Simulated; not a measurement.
**SnS2: energy and pressure over a range of volumes**

The task here is to estimate one member of a computed series from the others.

Method: DFT LDA, scalar-relativistic.

## The system as given

It takes space group P-3m1 (No. 164, trigonal). Conventional cell: a = 3.598 Å, b = 3.598 Å, c = 5.494 Å, α = 90.00°, β = 90.00°, γ = 120.00°. Sn (site symmetry -3m) is surrounded by 6 S at 2.53 Å. S (site symmetry 3m) is surrounded by 3 Sn at 2.53 Å.

Structure file:

```xyz
3
Lattice="3.5983 0.0000 0.0000 -1.7992 3.1162 0.0000 0.0000 0.0000 5.4940" Properties=species:S:1:pos:R:3 pbc="T T T"
Sn    0.0000    0.0000    0.0000
S     1.7992    1.0387    1.4499
S     0.0000    2.0775    4.0441
```

Atoms are numbered in the order of the input: Sn1, S2, S3.

Set-up of the first run:

Input file input.yaml:

```yaml
crystal:
  lattice:
    - [3.5496687001, 0.0, 0.0]
    - [-1.77483435, 3.0741032693, 0.0]
    - [0.0, 0.0, 5.4197476546]
  atoms:
    - { symbol: Sn, position: [0.0, 0.0, 0.0] }
    - { symbol: S, position: [0.6666666667, 0.3333333333, 0.2639] }
    - { symbol: S, position: [0.3333333333, 0.6666666667, 0.7361] }
kpoints:
  mp_grid: { grid: [8, 8, 5] }
  band_path:
    path:
      - [0.0, 0.0, 0.0]
      - [0.5, 0.0, 0.0]
      - [0.3333333333, 0.3333333333, 0.0]
      - [0.0, 0.0, 0.0]
      - [0.0, 0.0, 0.5]
      - [0.5, 0.0, 0.5]
      - [0.3333333333, 0.3333333333, 0.5]
      - [0.0, 0.0, 0.5]
      - [0.5, 0.0, 0.5]
    npoints: 5
scf:
  occupations: { method: fermi_dirac, width: 0.01 }
hamiltonian:
  xc: lda
  pseudopotentials: { kind: all_electron, lapw: { basis_error: 0.001 } }
output:
  forces: true
  stress: true
  eigenvalues: true
```

Run with:

```sh
$ dft run input.yaml --threads 1 --pin off --max-ram 4096MiB --backend cpu --events-out ev --progress --plain --runs-dir out
```

Steps of the session up to this table: Volume × 0.96, LAPW; Volume × 0.96, PAW; Volume × 0.96, crystal datasets; Volume × 0.99, LAPW; Volume × 0.99, PAW; Volume × 0.99, crystal datasets; Volume × 1.02, LAPW; Volume × 1.02, PAW; Volume × 1.02, crystal datasets; Volume × 1.06, LAPW; Volume × 1.06, PAW; Volume × 1.06, crystal datasets.

One table of the session follows, with a row left open; its other results are not shown here.

It belongs to the step «The equation of state». 

```
          method  volume (Å³/atom)  pressure (GPa)  gap on the k mesh (eV)  largest force (eV/Å)
            LAPW            19.714            8.21                    1.10                 0.691
            LAPW            20.330            4.57                    1.06                 0.361
            LAPW            20.946            1.48                    1.01                 0.070
            LAPW            21.767           -1.91                    0.96                 0.267
             PAW            19.714            8.22                    1.09                 0.693
             PAW            20.330            4.57                    1.05                 0.363
             PAW            20.946               ?                       ?                     ?
             PAW            21.767           -1.91                    0.95                 0.266
crystal datasets            19.714            8.21                    1.10                 0.692
crystal datasets            20.330            4.57                    1.06                 0.362
crystal datasets            20.946            1.48                    1.01                 0.070
crystal datasets            21.767           -1.91                    0.96                 0.267
```

Estimate the missing values for PAW, 20.946.

As computed: pressure (GPa): 1.49; gap on the k mesh (eV): 1.01; largest force (eV/Å): 0.071. In the column «pressure (GPa)» it lies between crystal datasets, 20.946 (1.48) and LAPW, 20.330 (4.57).

Limits of these values: Shape and positions are held, so a fully relaxed modulus can be lower. Warnings in the runs' records: gradients without spin orbit, crystal datasets made.

Timing: 12 timed runs behind this (inputs of 3 atoms) took 4.4 to 31 s of wall time each (median 15 s), on one thread of Intel Xeon Platinum 8488C (Sapphire Rapids). The hosts were shared, so the times are rough. The program was a development build.
